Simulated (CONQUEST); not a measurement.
Crystal: ZnNi.

```xyz
2
Lattice="2.9083 0.0000 0.0000 0.0000 2.9083 0.0000 0.0000 0.0000 2.9083" Properties=species:S:1:pos:R:3 pbc="T T T"
Zn    1.4542    1.4542    1.4542
Ni    0.0000    0.0000    0.0000
```

| Item | Value |
| --- | --- |
| Program | CONQUEST 1.3 |
| Task | single point |
| Functional | PBE |
| Potentials or basis | PseudoDojo NC PBE, DZP, grid cutoff 150 Ha |
| k mesh | 8 × 8 × 8 |
| Occupations | fermi-dirac, width 0.05 eV |
| Spin | collinear spin, ferromagnetic start |
| Starting moments | [0.0, 1.0] μB |

On this cell: pressure 0.1 GPa; largest force zero by symmetry; net moment 0.01 μB per cell; band gap on the k mesh none (metal or under the smearing width).

The same run follows on a disturbed copy (atoms moved at random, drawn with an rms of 0.05 Å):

```xyz
2
Lattice="2.9083 0.0000 0.0000 0.0000 2.9083 0.0000 0.0000 0.0000 2.9083" Properties=species:S:1:pos:R:3 pbc="T T T"
Zn    1.4558    1.5078    1.4317
Ni    2.8799    0.0139    2.8592
```

Q: What changes?

A: The energy (extrapolated to zero smearing) moves by +4.5 meV/atom; pressure 0.5 GPa; largest force 0.363 eV/Å; net moment 0.00 μB per cell; band gap on the k mesh none (metal or under the smearing width).

Forces on the atoms (eV/Å):
```
Zn  -0.181 -0.258 -0.181
Ni   0.193  0.233  0.154
```

Stress tensor (GPa, compression positive):
```
0.41 0.20 0.11
0.20 0.40 0.10
0.11 0.10 0.83
```

The forces don't sum to zero, so they hold noise of the program's grid.

Caveats: the basis of atomic orbitals isn't converged, which shifts pressures, moduli and gaps.

Time and hardware: of two timed runs behind this (PBE single point), the shorter took 5.7 min of wall time and the longer 6.5 min, on one thread of Intel Xeon Platinum 8559C (Emerald Rapids). Launch command: `Conquest`. The hosts were shared, so the times are rough.
